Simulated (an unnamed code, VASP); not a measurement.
**V2O5 in VASP and in the unnamed code**

```xyz
14
Lattice="6.2873 0.0000 0.0000 0.0000 3.5539 0.0000 -0.0175 0.0000 7.2174" Properties=species:S:1:pos:R:3 pbc="T T T"
V     4.6511    0.8885    5.2289
V     1.6187    2.6654    1.9885
V     1.2098    0.8885    6.5156
V     5.0600    2.6654    0.7018
O     4.6406    2.6654    5.8370
O     1.6292    0.8885    1.3804
O     0.2229    0.8885    5.0895
O     6.0468    2.6654    2.1279
O     2.7575    0.8885    5.9634
O     3.5122    2.6654    1.2540
O     0.8988    2.6654    6.9927
O     4.2655    0.8885    3.6938
O     2.0043    2.6654    3.5236
O     5.3709    0.8885    0.2247
```

Alike in both runs: task electric field gradients; functional r2SCAN; k mesh 4 × 6 × 3; occupations fermi-dirac, width 0.02 eV; no spin polarisation.

|  | VASP | unnamed code |
| --- | --- | --- |
| version | VASP 6.6.1 | unnamed code |
| potentials or method | VASP PAW PBE potentials, release 64 (V_sv, O) | plane-wave PAW, scalar-relativistic |
| plane-wave cutoff (eV) | 520 | 500 |
| valence electrons in the cell | 112 | 112 |

```tsv
	VASP	unnamed code	unnamed code less VASP
gap on the k mesh at the Fermi level (eV)	1.79	1.78	-0.009
pressure (GPa)	-1.3	-3.0	-1.69
largest component of the traceless stress (GPa)	0.63	1.68	+1.048
rms of the force components (eV/Å)	0.137	0.405	+0.2678
Vzz of the field gradient on the site that differs most (V/Å²)	-32.9	-29.4	+3.51
```

Atom by atom the forces differ by 0.269 eV/Å (rms over components). One of these differences is far larger than is usual between the two programs; its cause wasn't traced.

Caveats: the PAW data sets were made with another functional, which shifts forces and pressure a little (VASP); an odd mesh through Γ misses points on the zone boundary, where band edges often lie. r2SCAN opens gaps a little over a GGA but as a rule still falls short of measured ones.

Time and hardware:

|  | VASP | unnamed code |
| --- | --- | --- |
| wall time | not given | 28 s |
| run on | 1 core | 1 thread |
| processor | Intel Xeon 6975P-C (Granite Rapids) | AMD EPYC 9R45 (Zen 5) |
| launch command | `mpirun -np 1 vasp_std > vasp.out` | `dft run input.yaml --threads 1 --pin off --max-ram 2560MiB --backend cpu --events-out ev --progress --plain --runs-dir out` |

Each run was timed once on a shared host, so it is rough. A run may also have computed things that aren't shown. The unnamed code was a development build. These times show the scale of the cost.
